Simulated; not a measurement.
What does the program print for the nuclei with this input?

The cell is a Materials Project structure (computed, not necessarily an observed phase), atoms as given.

```yaml
crystal:
  lattice:
    - [6.684378, 0.0, 0.0]
    - [0.0, 6.684378, 0.0]
    - [0.0, 0.0, 6.684378]
  atoms:
    - { symbol: Si, position: [0.5, 0.5, 0.5] }
    - { symbol: Si, position: [0.0, 0.0, 0.0] }
    - { symbol: C, position: [0.75, 0.25, 0.25] }
    - { symbol: C, position: [0.25, 0.25, 0.75] }
    - { symbol: C, position: [0.75, 0.75, 0.75] }
    - { symbol: C, position: [0.25, 0.75, 0.25] }
    - { symbol: "N", position: [0.145541, 0.854459, 0.145541] }
    - { symbol: "N", position: [0.645541, 0.645541, 0.645541] }
    - { symbol: "N", position: [0.854459, 0.854459, 0.854459] }
    - { symbol: "N", position: [0.354459, 0.645541, 0.354459] }
    - { symbol: "N", position: [0.354459, 0.354459, 0.645541] }
    - { symbol: "N", position: [0.645541, 0.354459, 0.354459] }
    - { symbol: "N", position: [0.145541, 0.145541, 0.854459] }
    - { symbol: "N", position: [0.854459, 0.145541, 0.145541] }
kpoints:
  mp_grid: { grid: [3, 3, 3] }
scf:
  occupations: { method: fixed }
hamiltonian:
  xc: pbe
  pseudopotentials: { kind: paw }
output:
  forces: true
  efg:
    quadrupole_moments_barn: { "N": 0.02044 }
    contact_densities: true
  core_levels:
    shells: { C: "1s", Si: "2p", "N": "1s" }
    counted_from: valence_top
    eps_inf: [2.593, 2.593, 2.593]
    add_spin: false
```

```sh
dft run input.yaml --threads 1 --pin off --max-ram 2560MiB --backend cpu --events-out ev --progress --plain --runs-dir out
```

Of the output, the block on the nuclei alone is shown, with that on the core levels; the set-up, the SCF iterations, energies, forces and stress are cut. One atom of each set with nearly equal values is shown.

```
--- PAW observables at the nuclei: V_zz in 10²¹ V/m², potentials from the cell's mean, atoms counted from 1 ---
  atom   1  Si V_zz =    +0.000000   η = 0.0000   by run symmetry: forbidden
            electrostatic potential = -1349.320921 V   contact ρ = 12800.513505 e/Å³
  atom   3  C  V_zz =    -2.611078   η = 0.0000   by run symmetry: allowed
            electrostatic potential = -404.916384 V   contact ρ = 868.382897 e/Å³
  atom   7  N  V_zz =    +4.364891   η = 0.0000   by run symmetry: allowed   C_q = +2.1573 MHz
            electrostatic potential = -505.973128 V   contact ρ = 1411.462979 e/Å³
--- Core levels from the valence top (as output.core_levels.counted_from types it; a hole's nearest image at 6.7 Å) ---
  the holes have no spin, as output.core_levels.add_spin types it
  atom         alike  shell      binding/eV   shift/eV difference/eV images/eV   SCF
  Si 0             2     2p         100.528     +0.000       101.002    +1.179    10
  C 2              4     1s         285.208     +0.000       285.283    +1.179    10
  N 6              8     1s         396.440     +0.000       396.523    +1.179    12
  the dataset of Si with a 2p hole: scattering error 0.000 eV (0.000 eV in the local channel); free atom: scalar-relativistic, large and small components
  the two lines of Si's 2p: 2p1/2 +0.408 eV and 2p3/2 -0.204 eV off its levels, 1 : 2 in strength
  the dataset of C with a 1s hole: scattering error 0.003 eV (0.001 eV in the local channel); free atom: scalar-relativistic, large and small components
  the dataset of N with a 1s hole: scattering error 0.002 eV (0.002 eV in the local channel); free atom: scalar-relativistic, large and small components
  Si 0 2p: small_cell
  C 2 1s: small_cell
  N 6 1s: small_cell
  the highest filled level without a hole stands at -0.8436 eV, at the point (0.0000, 0.0000, 0.0000)
  Si 0 2p: the alignment adds -0.8089 eV (standard deviation 0.0045 over 5 far atoms)
  C 2 1s: the alignment adds -0.4100 eV (standard deviation 0.0034 over 9 far atoms)
  N 6 1s: the alignment adds -0.4184 eV (standard deviation 0.1683 over 7 far atoms)
  a level is its difference with the images' term at an eps_inf of 2.593, the alignment and the highest filled level
```

The run took 29 s of wall time (29 s of CPU time) and 0.49 GiB at its peak, on 1 thread of Arm Neoverse V2 (aarch64; 8 cores open to the job, memory cap 2.5 GiB, no GPU), a shared host with a load of 0.6 a core.
